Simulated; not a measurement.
# MgCl2: energies, forces and stress near the listed structure, part 2 of 2

How do energy, forces, pressure and gap of MgCl2 change under moves of single atoms, random distortions, swapped elements, distortions that keep the symmetry? Each case is one self-consistent run.

DFT PBEsol, scalar-relativistic, plane waves, PAW. Earlier steps stand in the parts before.

### Step 5. A change within the space group

What differs from the listed cell: strain xx, yy, zz, yz, xz, xy = +3.4, +3.4, +4.9, +0.0, +0.0, +0.0 %; atoms moved by 0.06 Å root mean square, at most 0.07 Å.

Input file input.yaml:

```yaml
crystal:
  lattice:
    - [3.7634475035, 0.0, 0.0]
    - [-1.8817237518, 3.2592411439, 0.0]
    - [0.0, 0.0, 6.21523001]
  atoms:
    - { symbol: Mg, position: [0.0, 0.0, 0.0] }
    - { symbol: Cl, position: [0.3333333333, 0.6666666667, 0.2423982946] }
    - { symbol: Cl, position: [0.6666666667, 0.3333333333, 0.7576017054] }
basis:
  ecutwfc: 420
kpoints:
  mp_grid: { grid: [9, 9, 4] }
hamiltonian:
  xc: pbesol
scf:
  occupations: { method: gaussian, width: 0.02 }
output:
  forces: true
  stress: true
  eigenvalues: true
  write_density: true
  write_potential: true
  elf: true
  volumetric_format: npy
```

Command:

```sh
$ dft run input.yaml --threads 1 --pin off --max-ram 1331MiB --backend cpu --events-out ev --progress --plain --runs-dir out
```

Output:

```text
Warning: RAYON_NUM_THREADS=1 ignored (pool sized by the plan → 1); use --threads N
Engine: dft, x86_64-unknown-linux-gnu
Pseudopotentials: kind: paw
Pseudopotential: Mg, paw, valence charge 10, recommended cutoff 420 eV (normal), Mg.paw
Pseudopotential: Cl, paw, valence charge 7, recommended cutoff 420 eV (normal), Cl.paw
Functional definition: PBEsol
  exchange = pbesol_x
  correlation = pbesol_c
Crystal: 3 atoms, lattice volume = 76.236 Å³
Basis set: ecut = 420 eV, 1521 PW (Γ), exchange–correlation on 54×54×90 points (8 copies of the dense FFT grid, shifted against one another)
Bands: 16, of which v1, the nominal top of the filled ones, is band 12 counted from 1 (11 counted from 0)
Symmetry: 12 space group operations
Space group: P-3m1 (ITA 164), of the structure as read, at distance tolerance 4.2e-5 Å
k-points: 43 of 324
Non-local potential: Mg, projectors of the file, l = 0: 3, l = 1: 2, l = 2: 1
Non-local potential: Cl, projectors of the file, l = 0: 2, l = 1: 2, l = 2: 2
PAW form: soft (Blöchl's): semilocal exchange-correlation on the pseudo side does not see the compensation charge
PAW frozen core: Mg, regenerated for the run's functional, and the local potential with it (the file was generated under x = pbe(κ = 0.804, μ = 0.2195149727645171), c = pbe(β = 0.06672455060314922))
PAW frozen core: Cl, regenerated for the run's functional, and the local potential with it (the file was generated under x = pbe(κ = 0.804, μ = 0.2195149727645171), c = pbe(β = 0.06672455060314922))
PAW one-centre angular grid: Mg, 110 points (default); XC on 64 Gauss nodes
PAW one-centre angular grid: Cl, 110 points (default); XC on 64 Gauss nodes
Initial density: superposition of atomic densities (neutral atoms: chi_scale 0, normalization atom), corrected by the library's trained network
Initial wavefunctions: pseudopotential atomic-orbital guess
Functional: x = pbesol(κ = 0.804, μ = 0.12345679012345678), c = pbesol(β = 0.046)
SCF iter   1: F=—  HF=-4039.035996 eV  |F-HF|=—  |Δ(HF+E_count)|=         —  Δρ=3.42e-3  dr2=1.23e-2  ethr=1.77e-3  ⟨swp⟩=7.9  Hψ=3872  notcnv=0
preconditioner: auto → Resta (q_TF=auto, 2.250 Å⁻¹)  ε∞=3.0  [insulator: Δε(μ)=4.631 eV  Ē_g=12.096 eV  σ=0.020 eV  W_gap=1.00  n_scr=22 (ndim 8)  ℏωp=17.0 eV  f_vac=0.091  D(μ)=0.00/eV (n_scr^D=0)  ε∞_Penn≈3.0]
SCF iter   2: F=—  HF=-4039.032445 eV  |F-HF|=—  |Δ(HF+E_count)|=   3.55e-3  Δρ=1.21e-3  dr2=1.33e-3  ethr=5.12e-5  ⟨swp⟩=2.6  Hψ=1477  notcnv=0
SCF iter   3: F=—  HF=-4039.032220 eV  |F-HF|=—  |Δ(HF+E_count)|=   2.25e-4  Δρ=3.64e-4  dr2=8.10e-5  ethr=5.55e-6  ⟨swp⟩=2.1  Hψ=991  notcnv=0
SCF iter   4: F=—  HF=-4039.032240 eV  |F-HF|=—  |Δ(HF+E_count)|=   2.00e-5  Δρ=5.92e-5  dr2=2.54e-6  ethr=3.37e-7  ⟨swp⟩=2.5  Hψ=1043  notcnv=0
SCF iter   5: F=—  HF=-4039.032242 eV  |F-HF|=—  |Δ(HF+E_count)|=   2.11e-6  Δρ=1.70e-5  dr2=1.64e-7  ethr=1.06e-8  ⟨swp⟩=2.5  Hψ=1112  notcnv=0
SCF iter   6: F=-4039.032242 eV  HF=-4039.032242 eV  |F-HF|=9.20e-9  |Δ(HF+E_count)|=   5.21e-7  Δρ=2.75e-6  dr2=5.84e-9  ethr=4.17e-10  ⟨swp⟩=9.5  Hψ=4770  notcnv=0
SCF 1 converged in 6 iterations: F = -4039.032242 eV  dr2 = 5.84e-9
SCF converged after 6 iterations
Free energy (F): -4039.032242 eV
Harris-Foulkes:  -4039.032242 eV  (|F-HF|=9.20e-9)
Internal energy: -4039.032242 eV  (E = F + TS)
E sigma→0 (E₀):  -4039.032242 eV
Fermi energy:    3.226030 eV
--- Per-component energies (eV) ---
  E_band       = -434.251431
  E_kinetic    = 395.104435
  E_local      = -2450.403754  (includes V_loc(G=0)·N_el)
  E_nonlocal   = 153.459325
  E_hartree    = 884.494984
  E_xc         = -239.542450
  E_vxc        = -278.489976  (∫ρ·V_xc dr)
  E_paw        = -1565.484154  (= ΣΔE_a)
  E_vpaw       = -22.913590  (= ΣTr[D̂ρ^β])
  E_aug_tail   = 0.000183  (compensation charges beyond the density's cutoff)
  E_ewald      = -1216.876537
  E_core_change = 0.215726  (= ΣΔE_core)
  E_smearing   = -0.000000  (= −TS)
  E_closure    = 0.000000  (closes the sum)
  Σ components = -4039.032242   (vs F -4039.032242, Δ=0.00e0)
--- Forces (eV/Å), atoms counted from 1 ---
  atom   1  Mg    -0.00000000     0.00000000     0.00000000
  atom   2  Cl    -0.00000000    -0.00000000    -1.03921484
  atom   3  Cl     0.00000000     0.00000000     1.03921484
  max |Σ_I F_I| component: 1.39e-17 eV/Å
--- Stress (GPa, compression-positive) ---
       -5.152514       0.000000      -0.000000
        0.000000      -5.152514       0.000000
       -0.000000       0.000000      -6.300164
  P = ⅓ Tr σ = -5.5351 GPa (-55.351 kbar)
--- Band table (eV; the first three rows and the last of 43) ---
  k-point 0: bands = ["-72.7035", "-39.6417", "-39.6417", "-39.6398", "-12.3226", "-11.7830", "-1.8538", "0.5089", "0.5089", "0.8058", "0.8058", "0.8873", "5.5647", "7.7249", "10.8938", "10.8938"]
  k-point 1: bands = ["-72.7035", "-39.6417", "-39.6417", "-39.6398", "-12.2749", "-11.8409", "-1.6203", "0.4629", "0.5357", "0.5357", "0.7779", "0.7779", "6.0184", "7.6885", "10.8205", "10.8205"]
  k-point 2: bands = ["-72.7035", "-39.6417", "-39.6417", "-39.6398", "-12.2098", "-11.9161", "-1.2730", "-0.0486", "0.5707", "0.5707", "0.7416", "0.7416", "6.5487", "7.5632", "10.7613", "10.7613"]
  k-point 42: bands = ["-72.7033", "-39.6442", "-39.6442", "-39.6392", "-11.6712", "-11.6712", "-1.3814", "-1.2041", "-1.2041", "-0.6688", "0.4869", "0.4869", "7.8564", "8.9853", "8.9853", "10.9341"]
```

It took 8.3 s on 1 thread of an x86-64 CPU, shared host; peak memory 0.35 GiB.

Density in a lattice plane of the grid's cell (edges 3.76 and 6.22 Å, at 0.000 of the third edge), which holds Mg.

Ten even steps from ' ' (0.00 e/Å³) to '@' (31.41 e/Å³):
```
==::                      ::
                            
                            
                            
                            
                            
                            
                            
                            
                            
                            
                            
                            
                            
                            
                            
                            
                            
==::                      ::
@@++..                  ..++
```
Columns run along the first of these edges and rows up along the second, over one cell in 14 and 20 even steps from the bottom left corner. Atoms in the plane (fractional): Mg at (0.00, 0.00).

ELF in the same plane.

Ten even steps from ' ' (0.00) to '@' (0.78):
```
==++--    ::::::::::    --++
==--..  ::++******++::  ..--
      ::**%%%%%%%%%%**::    
    ..==##@@@@@@@@@@##==..  
    ..==##@@@@@@@@@@##==..  
    ..--**%%@@@@@@%%**--..  
      ::==##%%%%%%##==::    
        ::--++++++--::      
              ..            
                            
              ..            
        ::--++++++--::      
      ::==##%%%%%%##==::    
    ..--**%%@@@@@@%%**--..  
    ..==##@@@@@@@@@@##==..  
    ..==##@@@@@@@@@@##==..  
      ::**%%%%%%%%%%**::    
==--..  ::++******++::  ..--
==++--    ::::::::::    --++
::--==..    ..  ..    ..==--
```
Columns run along the first of these edges and rows up along the second, over one cell in 14 and 20 even steps from the bottom left corner. Atoms in the plane (fractional): Mg at (0.00, 0.00).

Both are smooth fields of the valence electrons: close to the nuclei they are not physical.

Outside the cores ELF peaks at 0.90 in the shell around Cl, 0.8 Å from Cl.

### Step 6. Random moves and strain, cell strained

What differs from the listed cell: strain xx, yy, zz, yz, xz, xy = +5.9, +4.3, +2.1, +0.0, +1.5, +0.0 %; atoms moved by 0.15 Å root mean square, at most 0.18 Å.

Input file input.yaml:

```yaml
crystal:
  lattice:
    - [3.8564022501, -0.00025487, 0.0531950195]
    - [-1.928421849, 3.2897023538, -0.025714614]
    - [0.08659347, 0.00165956, 6.0526524]
  atoms:
    - { symbol: Mg, position: [0.0345492064, 0.0529874571, -0.0100168719] }
    - { symbol: Cl, position: [0.3121452399, 0.6380449405, 0.2513413194] }
    - { symbol: Cl, position: [0.6533055537, 0.3089676023, 0.7586755526] }
basis:
  ecutwfc: 420
kpoints:
  mp_grid: { grid: [9, 9, 4] }
hamiltonian:
  xc: pbesol
scf:
  occupations: { method: gaussian, width: 0.02 }
output:
  forces: true
  stress: true
  eigenvalues: true
  populations: true
```

Command:

```sh
$ dft run input.yaml --threads 1 --pin off --max-ram 1331MiB --backend cpu --events-out ev --progress --plain --runs-dir out
```

Output:

```text
Warning: RAYON_NUM_THREADS=1 ignored (pool sized by the plan → 1); use --threads N
[... 7 set-up lines as earlier in the session ...]
Crystal: 3 atoms, lattice volume = 76.768 Å³
Basis set: ecut = 420 eV, 1483 PW (Γ), exchange–correlation on 54×54×90 points (8 copies of the dense FFT grid, shifted against one another)
Bands: 16, of which v1, the nominal top of the filled ones, is band 12 counted from 1 (11 counted from 0)
Symmetry: 1 space group operations
Space group: P1 (ITA 1), of the structure as read, at distance tolerance 4.3e-5 Å
k-points: 163 of 324 (time reversal used)
[... 10 set-up lines as earlier in the session ...]
SCF iter   1: F=—  HF=-4038.908114 eV  |F-HF|=—  |Δ(HF+E_count)|=         —  Δρ=3.33e-3  dr2=1.19e-2  ethr=1.77e-3  ⟨swp⟩=8.0  Hψ=14994  notcnv=0
preconditioner: auto → Resta (q_TF=auto, 2.248 Å⁻¹)  ε∞=3.0  [insulator: Δε(μ)=4.301 eV  Ē_g=11.991 eV  σ=0.020 eV  W_gap=1.00  n_scr=22 (ndim 8)  ℏωp=17.0 eV  f_vac=0.076  D(μ)=0.00/eV (n_scr^D=0)  ε∞_Penn≈3.0]
SCF iter   2: F=—  HF=-4038.904638 eV  |F-HF|=—  |Δ(HF+E_count)|=   3.48e-3  Δρ=1.19e-3  dr2=1.34e-3  ethr=4.95e-5  ⟨swp⟩=2.6  Hψ=5610  notcnv=0
SCF iter   3: F=—  HF=-4038.904410 eV  |F-HF|=—  |Δ(HF+E_count)|=   2.28e-4  Δρ=3.53e-4  dr2=7.87e-5  ethr=5.56e-6  ⟨swp⟩=2.3  Hψ=3985  notcnv=0
SCF iter   4: F=—  HF=-4038.904440 eV  |F-HF|=—  |Δ(HF+E_count)|=   2.99e-5  Δρ=5.36e-5  dr2=1.88e-6  ethr=3.28e-7  ⟨swp⟩=2.7  Hψ=3983  notcnv=0
SCF iter   5: F=—  HF=-4038.904442 eV  |F-HF|=—  |Δ(HF+E_count)|=   2.13e-6  Δρ=1.67e-5  dr2=1.78e-7  ethr=7.85e-9  ⟨swp⟩=2.3  Hψ=4515  notcnv=0
SCF iter   6: F=-4038.904443 eV  HF=-4038.904443 eV  |F-HF|=1.09e-8  |Δ(HF+E_count)|=   5.12e-7  Δρ=2.70e-6  dr2=6.59e-9  ethr=4.17e-10  ⟨swp⟩=5.0  Hψ=11290  notcnv=0
SCF 1 converged in 6 iterations: F = -4038.904443 eV  dr2 = 6.59e-9
SCF converged after 6 iterations
Free energy (F): -4038.904443 eV
Harris-Foulkes:  -4038.904443 eV  (|F-HF|=1.09e-8)
Internal energy: -4038.904443 eV  (E = F + TS)
E sigma→0 (E₀):  -4038.904443 eV
Fermi energy:    3.192770 eV
--- Per-component energies (eV) ---
  E_band       = -435.073807
  E_kinetic    = 395.130577
  E_local      = -2422.253749  (includes V_loc(G=0)·N_el)
  E_nonlocal   = 153.501364
  E_hartree    = 869.922497
  E_xc         = -239.497806
  E_vxc        = -278.428182  (∫ρ·V_xc dr)
  E_paw        = -1565.473385  (= ΣΔE_a)
  E_vpaw       = -22.871122  (= ΣTr[D̂ρ^β])
  E_aug_tail   = 0.000187  (compensation charges beyond the density's cutoff)
  E_ewald      = -1230.449853
  E_core_change = 0.215726  (= ΣΔE_core)
  E_smearing   = -0.000000  (= −TS)
  E_closure    = -0.000000  (closes the sum)
  Σ components = -4038.904443   (vs F -4038.904443, Δ=0.00e0)
--- Forces (eV/Å), atoms counted from 1 ---
  atom   1  Mg    -0.14810033    -0.32131025     0.43370254
  atom   2  Cl    -0.00066520     0.15239932    -1.11622626
  atom   3  Cl     0.14876593     0.16892102     0.68255679
  max |Σ_I F_I| component: 3.31e-5 eV/Å
--- Stress (GPa, compression-positive) ---
       -5.285339       0.069289      -0.573672
        0.069289      -5.055073       0.008457
       -0.573672       0.008457      -5.247394
  P = ⅓ Tr σ = -5.1959 GPa (-51.959 kbar)
--- Band table (eV; the first three rows and the last of 163) ---
  k-point 0: bands = ["-72.7897", "-39.7369", "-39.7241", "-39.7211", "-12.4241", "-11.6397", "-1.8258", "0.0390", "0.3526", "0.7958", "0.9842", "1.0209", "5.3647", "7.5781", "10.5833", "10.7520"]
  k-point 1: bands = ["-72.7897", "-39.7369", "-39.7241", "-39.7211", "-12.3870", "-11.6890", "-1.5749", "0.0483", "0.3421", "0.5232", "0.8365", "0.9824", "5.8300", "7.5580", "10.4958", "10.6667"]
  k-point 2: bands = ["-72.7897", "-39.7369", "-39.7241", "-39.7211", "-12.3441", "-11.7441", "-1.1854", "-0.0881", "0.0667", "0.4168", "0.8008", "0.9701", "6.3574", "7.4559", "10.4299", "10.6017"]
  k-point 162: bands = ["-72.7896", "-39.7372", "-39.7264", "-39.7211", "-12.0483", "-11.4936", "-1.9049", "-1.0521", "-0.4092", "-0.0314", "0.2536", "0.6211", "7.0163", "8.6534", "9.5596", "10.3083"]
--- Löwdin populations: 3 sites ---
  site symbol       q [e]
     0     Mg      8.5272
     1     Cl      7.6546
     2     Cl      7.6458
  spilling = 0.007185 (of n_electrons = 24.000000)
```

Wall time 42 s (1 thread of an x86-64 CPU, shared host); peak memory 0.49 GiB.

By site:

| atom | Löwdin electrons |
| --- | --- |
| Mg1 | 8.53 |
| Cl2 | 7.65 |
| Cl3 | 7.65 |

The Löwdin counts miss 0.17 of the 24 electrons, which the atomic orbitals do not span, so they are no charges.

Sizes of the forces (eV/Å): Mg1 0.56, Cl2 1.13, Cl3 0.72.

### Step 7. A single atom displaced

What differs from the listed cell: atom 2 (Cl) moved by 0.37 Å.

Input file input.yaml:

```yaml
crystal:
  lattice:
    - [3.6410006516, 0.0, 0.0]
    - [-1.8205003258, 3.1531990595, 0.0]
    - [0.0, 0.0, 5.927]
  atoms:
    - { symbol: Mg, position: [0.0, 0.0, 0.0] }
    - { symbol: Cl, position: [0.3027494515, 0.6873884793, 0.2869984815] }
    - { symbol: Cl, position: [0.6666666667, 0.3333333333, 0.77] }
basis:
  ecutwfc: 420
kpoints:
  mp_grid: { grid: [9, 9, 4] }
hamiltonian:
  xc: pbesol
scf:
  occupations: { method: gaussian, width: 0.02 }
output:
  forces: true
  stress: true
  eigenvalues: true
```

Command:

```sh
$ dft run input.yaml --threads 1 --pin off --max-ram 1331MiB --backend cpu --events-out ev --progress --plain --runs-dir out
```

Output:

```text
Warning: RAYON_NUM_THREADS=1 ignored (pool sized by the plan → 1); use --threads N
[... 7 set-up lines as earlier in the session ...]
Crystal: 3 atoms, lattice volume = 68.047 Å³
Basis set: ecut = 420 eV, 1315 PW (Γ), exchange–correlation on 50×50×80 points (8 copies of the dense FFT grid, shifted against one another)
Bands: 16, of which v1, the nominal top of the filled ones, is band 12 counted from 1 (11 counted from 0)
[... 1 set-up line as earlier in the session ...]
Space group: P1 (ITA 1), of the structure as read, at distance tolerance 4.1e-5 Å
k-points: 163 of 324 (time reversal used)
[... 10 set-up lines as earlier in the session ...]
SCF iter   1: F=—  HF=-4038.989073 eV  |F-HF|=—  |Δ(HF+E_count)|=         —  Δρ=3.78e-3  dr2=1.37e-2  ethr=1.77e-3  ⟨swp⟩=8.0  Hψ=14783  notcnv=0
preconditioner: auto → Resta (q_TF=auto, 2.293 Å⁻¹)  ε∞=3.1  [insulator: Δε(μ)=4.220 eV  Ē_g=12.298 eV  σ=0.020 eV  W_gap=1.00  n_scr=22 (ndim 8)  ℏωp=18.0 eV  f_vac=0.032  D(μ)=0.00/eV (n_scr^D=0)  ε∞_Penn≈3.1]
SCF iter   2: F=—  HF=-4038.985297 eV  |F-HF|=—  |Δ(HF+E_count)|=   3.78e-3  Δρ=1.43e-3  dr2=1.77e-3  ethr=5.72e-5  ⟨swp⟩=2.7  Hψ=5686  notcnv=0
SCF iter   3: F=—  HF=-4038.984974 eV  |F-HF|=—  |Δ(HF+E_count)|=   3.23e-4  Δρ=3.97e-4  dr2=8.24e-5  ethr=7.37e-6  ⟨swp⟩=2.0  Hψ=4168  notcnv=0
SCF iter   4: F=—  HF=-4038.985021 eV  |F-HF|=—  |Δ(HF+E_count)|=   4.62e-5  Δρ=5.10e-5  dr2=1.67e-6  ethr=3.43e-7  ⟨swp⟩=2.2  Hψ=3912  notcnv=0
SCF iter   5: F=—  HF=-4038.985023 eV  |F-HF|=—  |Δ(HF+E_count)|=   2.41e-6  Δρ=1.58e-5  dr2=1.69e-7  ethr=6.98e-9  ⟨swp⟩=2.0  Hψ=3868  notcnv=0
SCF iter   6: F=-4038.985023 eV  HF=-4038.985023 eV  |F-HF|=2.65e-8  |Δ(HF+E_count)|=   3.62e-7  Δρ=3.67e-6  dr2=1.15e-8  ethr=4.17e-10  ⟨swp⟩=5.0  Hψ=11696  notcnv=0
SCF 1 converged in 6 iterations: F = -4038.985023 eV  dr2 = 1.15e-8
SCF converged after 6 iterations
Free energy (F): -4038.985023 eV
Harris-Foulkes:  -4038.985023 eV  (|F-HF|=2.65e-8)
Internal energy: -4038.985023 eV  (E = F + TS)
E sigma→0 (E₀):  -4038.985023 eV
Fermi energy:    4.634468 eV
--- Per-component energies (eV) ---
  E_band       = -410.097347
  E_kinetic    = 396.740655
  E_local      = -2300.989315  (includes V_loc(G=0)·N_el)
  E_nonlocal   = 153.579419
  E_hartree    = 821.300334
  E_xc         = -240.358972
  E_vxc        = -279.600833  (∫ρ·V_xc dr)
  E_paw        = -1565.278769  (= ΣΔE_a)
  E_vpaw       = -22.429784  (= ΣTr[D̂ρ^β])
  E_aug_tail   = 0.000186  (compensation charges beyond the density's cutoff)
  E_ewald      = -1304.194288
  E_core_change = 0.215726  (= ΣΔE_core)
  E_smearing   = -0.000000  (= −TS)
  E_closure    = -0.000000  (closes the sum)
  Σ components = -4038.985023   (vs F -4038.985023, Δ=0.00e0)
--- Forces (eV/Å), atoms counted from 1 ---
  atom   1  Mg    -0.06764941     0.03738929     1.01192404
  atom   2  Cl     0.11871215    -0.05698822    -1.51417019
  atom   3  Cl    -0.05105814     0.01959668     0.50227052
  max |Σ_I F_I| component: 2.44e-5 eV/Å
--- Stress (GPa, compression-positive) ---
       -2.409229       0.393841       0.445635
        0.393841      -2.088723      -0.218395
        0.445635      -0.218395      -6.152791
  P = ⅓ Tr σ = -3.5502 GPa (-35.502 kbar)
--- Band table (eV; the first three rows and the last of 163) ---
  k-point 0: bands = ["-71.5284", "-38.4776", "-38.4692", "-38.4558", "-11.8608", "-10.5461", "-1.3027", "1.1118", "1.1246", "2.0430", "2.3526", "2.5042", "6.7647", "8.9928", "12.0098", "12.1600"]
  k-point 1: bands = ["-71.5284", "-38.4776", "-38.4692", "-38.4558", "-11.8259", "-10.6028", "-0.9750", "1.1258", "1.1286", "1.4581", "2.3421", "2.4839", "7.3302", "9.0208", "11.9368", "12.0169"]
  k-point 2: bands = ["-71.5284", "-38.4776", "-38.4692", "-38.4558", "-11.7879", "-10.6625", "-0.4333", "0.6957", "1.1390", "1.1408", "2.3362", "2.4632", "7.9520", "8.9814", "11.8905", "11.9052"]
  k-point 162: bands = ["-71.5282", "-38.4816", "-38.4708", "-38.4558", "-11.3736", "-10.2546", "-1.2414", "-0.2926", "0.3357", "0.8069", "1.4687", "1.8150", "8.3546", "9.6322", "10.6405", "11.5726"]
```

It took 27 s on 1 thread of an x86-64 CPU, shared host; peak memory 0.48 GiB.

Sizes of the forces (eV/Å): Mg1 1.01, Cl2 1.52, Cl3 0.51.

### Step 8. All points side by side

This closing draws on all 2 parts.

```
step                                         case  energy (meV/atom)  pressure (GPa)  largest force (eV/Å)  gap on the mesh (eV)
   3  one element swapped, cell strained: Cl → Br                n/a             0.3                  0.36                  4.18
   5              a change within the space group               +0.0            -5.5                  1.04                  4.68
   6       random moves and strain, cell strained              +42.6            -5.2                  1.13                  4.34
   7                      a single atom displaced              +15.7            -3.6                  1.52                  4.26
```

Energies are counted from step 5, with the smearing taken to zero. Other atoms or functionals have another zero of energy (n/a). 

**Reading.** Among the distorted cells of the listed formula and level the largest force, 1.52 eV/Å, acts on Cl2 in step 7. Among the distorted cells of the listed formula and level the gap runs from 4.26 eV to 4.68 eV.

These are semilocal Kohn-Sham gaps, which aren't the measured quantity. Such gaps usually fall short of the measured ones.
